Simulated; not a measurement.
Write the native input for the program that does the following.

```yaml
Task: relaxation of cell and atoms
Functional: PBEsol
Potentials_or_basis: built-in PAW
Cutoff: "420 eV (not typed: the program's choice for these potentials)"
k_mesh: 7 × 7 × 5
Occupations: fermi-dirac, width 0.05 eV
Spin: no spin polarisation
Target_pressure: 30 GPa
Target_pressure_GPa: 30
```

Crystal: BiPt.

```xyz
4
Lattice="4.3150 0.0000 0.0000 -2.1575 3.7369 0.0000 0.0000 0.0000 5.4900" Properties=species:S:1:pos:R:3 pbc="T T T"
Bi    2.1575    1.2456    4.1175
Bi    0.0000    2.4913    1.3725
Pt    0.0000    0.0000    2.7450
Pt    0.0000    0.0000    0.0000
```

One way to write it, as run:

input.yaml

```yaml
crystal:
  lattice:
    - [4.315, 0.0, 0.0]
    - [-2.1575, 3.7368996173, 0.0]
    - [0.0, 0.0, 5.49]
  atoms:
    - { symbol: Bi, position: [0.6666666667, 0.3333333333, 0.75] }
    - { symbol: Bi, position: [0.3333333333, 0.6666666667, 0.25] }
    - { symbol: Pt, position: [0.0, 0.0, 0.5] }
    - { symbol: Pt, position: [0.0, 0.0, 0.0] }
hamiltonian:
  xc: pbesol
  pseudopotentials: { kind: paw }
kpoints:
  mp_grid: { grid: [7, 7, 5] }
scf:
  occupations: { method: fermi_dirac, width: 0.05 }
output:
  forces: true
  stress: true
  eigenvalues: true
relax:
  f_tol: 0.01
  max_steps: 40
  cell: { stress_tol: 0.05, p_target: 30.0 }
```

Potentials or basis: built-in PAW.

Launch:

```console
$ dft run input.yaml --threads 2 --pin off --max-ram 5632MiB --backend cpu --events-out ev --progress --plain --runs-dir out
```

Results of the run:

The relaxed volume is 19.21 Å³/atom and the relaxed cell is a = 4.098 Å, b = 4.098 Å, c = 5.283 Å, α = 90.00°, β = 90.00°, γ = 120.00°. The space group after relaxing (to 0.05 Å) is P6_3/mmc (No. 194) and the energy change on relaxing (the enthalpy is what falls) is +265.3 meV/atom. The ionic steps are 6 and the pressure after relaxing is 30.0 GPa. The band gap on the k mesh is none (metal or under the smearing width).

Caveat: the plane-wave basis is chosen anew once the cell has moved, so the energies of steps on either side of that aren't comparable; spin-orbit coupling is left out, which moves the levels of the heavy elements; the PAW data sets come from PBE, with cores solved anew for the run's functional, which leaves a small shift of forces and pressure.

Wall time 14 s on 2 threads of Arm Neoverse V1, on a shared host, peak memory 0.37 GiB.
